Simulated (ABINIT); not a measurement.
A run of ABINIT 10.8.3 (patched build) is set up as follows.

The input run.abi:

```
pp_dirpath "./"
pseudos "Se_ONCV_PBE-1.2.upf, Be_ONCV_PBE-1.2.upf"

acell 3.5850313806 3.5850313806 3.5850313806 Angstrom
rprim
     0.0000000000     0.7071067812     0.7071067812
     0.7071067812     0.0000000000     0.7071067812
     0.7071067812     0.7071067812     0.0000000000
ntypat 2
znucl 34 4
natom 2
typat 1 2
xred
     0.7500000000     0.7500000000     0.7500000000
     0.0000000000     0.0000000000     0.0000000000

ecut 22.0

kptopt 1
ngkpt 6 6 6
nshiftk 1
shiftk 0.0 0.0 0.0

ixc 41

nband 7
occopt 1

nstep 60
diemac 6.0
toldfe 1.0e-7

iomode 3
prtwf 0
prtden 0
prteig 0
prtebands 0
enunit 2
prtvol 2
```

Potentials or basis: SG15 NC PBE v1.2.

Run with:

```bash
$ mpirun --bind-to none -np 8 abinit run.abi > log 2>&1
```

**Question.** Estimate the pressure.

**Answer.** 4.0 GPa.

**Question.** What does it give for the band gap on the k mesh?

**Answer.** 4.00 eV, indirect (least direct gap 6.46 eV).

Caveat: the potentials were made for another functional, which shifts forces and pressure. A k mesh can miss the band edges.

Timing: a run of the PBE0 single point behind this (2 atoms in its input) took 3.2 min of wall time on 8 MPI ranks of Arm Neoverse V1. The host was shared with other jobs, which can slow a run.
